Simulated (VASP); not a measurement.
## AlAs under changes of volume

One of the cells (18.949 Å³/atom); the others are scaled copies at fixed shape and fractional positions:

```
CELL_PARAMETERS angstrom
0.00000 2.66600 2.66600
2.66600 0.00000 2.66600
2.66600 2.66600 0.00000
ATOMIC_POSITIONS crystal
As 0.00000 0.00000 0.00000
Al 0.50000 0.50000 0.50000
```

Measurements of this composition are mostly on another form, of space group No. 216.

```yaml
Program: VASP 6.6.1
Functional: PBE
Potentials_or_basis: VASP PAW PBE potentials, release 64 (As, Al)
Cutoff: 520 eV
k_mesh: 9 × 9 × 9
Occupations: fermi-dirac, width 0.05 eV
Spin: no spin polarisation
```

```csv
volume (Å³/atom),energy over the lowest point (meV/atom),pressure (GPa)
17.462,19.86,6.2
17.834,8.15,4.1
18.206,1.27,2.1
18.949,0.00,-1.2
19.320,?,?
19.692,12.42,-3.9
```

What does the run at 19.320 Å³/atom give?

Energy over the lowest point 4.70 meV/atom; pressure -2.6 GPa.

Worked out: A Birch-Murnaghan fit of order 3 (a polynomial in V^(-2/3)) to the other rows has its minimum at 18.63 Å³/atom with B0 = V·E''(V) = 81 GPa and B' = 4.8. It gives 4.68 meV/atom at 19.320 Å³/atom, against the run's 4.70, and -dE/dV = -2.7 GPa, against -2.6.

Energies are extrapolated to zero smearing.

Cost: 5 timed runs behind this (PBE equation of state; inputs of 2 atoms) needed 13 to 15 s of wall time each (median 13 s), on one MPI rank of Intel Xeon Platinum 8259CL (Skylake/Cascade Lake). Launch command: `mpirun -np 1 vasp_std > vasp.out`. The hosts were shared with other jobs.
